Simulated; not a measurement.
## Spin-resolved density of states of MnPd (P4/mmm)

```
CELL_PARAMETERS angstrom
2.87700 0.00000 0.00000
0.00000 2.87700 0.00000
0.00000 0.00000 3.58500
ATOMIC_POSITIONS crystal
Mn 0.00000 0.00000 0.00000
Pd 0.50000 0.50000 0.50000
```

Geometry: a structure as deposited in COD; nothing is relaxed.

Settings: PBEsol, 10×10×8 k mesh, Fermi–Dirac smearing of 0.1 eV. LAPW is all-electron LAPW. Site moments are integrated in spheres about the atoms. Start moments (μB): Mn1 3.9, Pd2 0.4.

Density of states, smoothed by a Gaussian of 0.15 eV:

```csv
E − E_F (eV),majority (states/eV/cell),minority (states/eV/cell)
-7.00,0.10,0.05
-6.60,0.13,0.09
-6.20,0.18,0.12
-5.80,0.35,0.16
-5.40,0.92,0.23
-5.00,1.68,0.57
-4.60,2.02,1.21
-4.20,1.73,1.53
-3.80,1.75,2.15
-3.40,2.18,1.54
-3.00,2.28,1.56
-2.60,1.76,1.90
-2.20,2.60,1.68
-1.80,2.34,0.92
-1.40,2.57,0.51
-1.00,2.45,0.49
-0.60,1.11,0.51
-0.20,0.37,0.54
0.20,0.31,0.87
0.60,0.27,1.76
1.00,0.29,1.66
1.40,0.31,1.80
1.80,0.30,1.84
2.20,0.29,2.33
2.60,0.27,1.02
3.00,0.26,0.41
3.40,0.24,0.37
3.80,0.22,0.46
4.20,0.21,0.39
```

**Question.** What spin moment does the cell carry?

**Answer.** 4.34 μB. Site moments (μB): Mn1 3.93, Pd2 0.35.

Löwdin populations of d and f shells (filled inner shells left out):

```csv
shell,up,down
Mn1 3d,4.85,0.79
Pd2 4d,4.87,4.54
```

The runs typed with the search for lower states off end where their start leads. The magnetic state is the one that this cell and start allow. It needn't be the compound's measured order, which may need a larger cell or be absent.

The run behind this (2 atoms in its input) took 61 s (wall time) on one thread of Arm Neoverse V2, with a peak memory of 0.66 GiB. The command was `dft run input.yaml --threads 1 --pin off --max-ram 3072MiB --backend cpu --events-out ev --progress --plain --runs-dir out`. The host was shared, and the program was a development build.
